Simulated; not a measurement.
## AgI: strain energy, fitted

AgI, F-43m, a = 6.628 Å. The compound has several low-lying forms, and this is one of them. The program: PBE, PAW, 420 eV, Γ-centred 6×6×4 mesh on 4 atoms, Gaussian smearing 0.02 eV; no spin polarisation. Series: equal strain along all axes, cell held, atoms fixed by symmetry; x is the strain in per cent. y is the free energy over the unstrained cell, V0 = 36.400 Å³/atom.

```tsv
x (%)	y (meV/atom)
-6.0	?
-4.0	50.83
-2.0	11.60
0.0	0.00
2.0	9.79
4.0	36.00
6.0	74.72
```

Problem. Fit y = c2 x² + c3 x³ to the other rows, turn c2 into a modulus, and predict the missing energy.

Solution. Least squares on the rows shown. y = 2.7268 x² − 0.10965 x³. In eV per unit strain² c2 is 27.27; the stiffness is B for this strain (E = 9/2 B V0 ε², shape held): 2 × 27.27 × 160.2 / (9 × 36.400) = 27 GPa. At x = -6.0 the fit asked for gives 121.85 meV/atom. The run gave 125.56 meV/atom, so the fit is 3.71 meV/atom too low, 3 % of the span of the series, against an rms of 0.33 meV/atom on the fitted rows. The row lies outside the fitted range. With a term in x⁴ added, a fit to the same known rows predicts 124.78 meV/atom, so most of the miss is curvature that the known rows already hold.

Time and hardware: 14 of the runs behind this (inputs of 4 atoms) took 5.4 to 26 s of wall time each (median 15 s), on one thread (processor not recorded). Launch command of the longest: `dft run input.yaml --threads 1 --pin off --max-ram 1331MiB --backend cpu --events-out ev --progress --plain --runs-dir out`. The program was a development build.
